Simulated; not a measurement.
## ZnSe at 16 GPa: from Born charge to LO–TO splitting and polaron coupling

All numbers below come from an electronic-structure code, DFT PBE, scalar-relativistic, plane waves, PAW. Plane waves to 420 eV; Γ-centred k mesh 10×10×10; fixed occupations. No spin polarisation. Phonons by linear response, acoustic sum rule imposed.

The cell, relaxed at 16 GPa:
```
Zn Se
1.0
     0.00000    2.69464    2.69464
     2.69464    0.00000    2.69464
     2.69464    2.69464    0.00000
Zn Se
1 1
Direct
  0.00000 0.00000 0.00000
  0.75000 0.75000 0.75000
```

The real crystal has changed phase below this pressure. The run warned that the force constants aren't converged on this k mesh, so the frequencies and all that is formed from them are rough.

Linear response gives ν_TO = 263.5 cm⁻¹, Born charges ±1.813 e (positive on Zn) and ε∞ = 7.040. The primitive cell holds 39.132 Å³, and the masses are 65.380 and 78.971 amu.

Question: Find ν_LO and the static dielectric constant.

Answer: The long-wave field adds a restoring force: ω_LO² − ω_TO² = Z*²e²/(ε_vac ε∞ μV). In these units ν_LO² − ν_TO² = 4.92064×10⁷ Z*²/(μ V ε∞) cm⁻², with μ = m₁m₂/(m₁ + m₂) = 35.768 amu: 16418 cm⁻². So ν_LO = √(263.5² + 16418) = 293.0 cm⁻¹, and the run gives 293.0. Lyddane–Sachs–Teller then gives ε0 = ε∞ (ν_LO/ν_TO)² = 8.70, against 8.70 in the run (it forms both from the same three quantities, so the match checks the arithmetic only). Between ν_TO and ν_LO the dielectric function is negative and an undamped crystal reflects fully: a reststrahlen band from 34.1 to 37.9 μm.

Question: What do the Clausius–Mossotti polarisability and the Szigeti charge come to?

Answer: With the Lorentz local field, α = (3V/4π)(ε∞ − 1)/(ε∞ + 2) = 6.24 Å³ for the pair, and e_S = 3Z*/(ε∞ + 2) = 0.60 e. The Born charge includes the electrons' response to the dipole's own local field, and e_S takes that enhancement out. The Lorentz field assumes point-like polarisable ions, a poor picture once ε∞ is this large, since the electron clouds then overlap or are shared, so both numbers are formal here.

Question: How strongly does a slow electron couple to the LO mode?

Answer: For one isotropic parabolic band, Fröhlich's constant is α_F = (1/ε∞ − 1/ε0) √(m* Ry/ħω_LO), with Ry = 13.606 eV, ħω_LO = 36.3 meV and m* in free-electron masses: α_F = 0.0272 × 19.35 × √m* = 0.53 √m*. The band mass isn't part of this run; for m* = 0.1, 0.3 and 1 it gives 0.17, 0.29, 0.53. In weak coupling the polaron lies α_F ħω_LO below the band edge (10 meV at m* = 0.3) with a mass m*(1 + α_F/6); past α_F of about 5 or 6 that expansion fails. A semilocal functional's ε∞ tends to be too large, which taken alone lowers α_F.

Cost: 1 run of about 1.3 core-minutes, on Intel Xeon Platinum 8488C (Sapphire Rapids) (shared hosts).

The lattice adds only modestly to the dielectric response: ε0 is 8.70 against an electronic part of 7.040. This fits a polar but substantially covalent tetrahedral semiconductor, in which short-range bond forces supply most of the optical mode's stiffness and the valence electrons screen the long-range field that separates LO from TO. The Born charge of 1.813 e lies close to the formal divalent charge, yet it doesn't imply nearly complete ionisation, because it measures the polarisation created as the atoms move, including charge shifted along the bonds.

The small ionic part of the screening also keeps the Fröhlich coupling weak, which suggests large, mobile polarons for electrons in the light, s-like conduction band minimum. Holes would need a separate treatment, since the Se 4p valence band top is degenerate and anisotropic. A real TO frequency at Γ doesn't establish that the compressed zincblende lattice is dynamically stable, as transverse acoustic modes at the zone boundary typically soften under pressure in this structure.
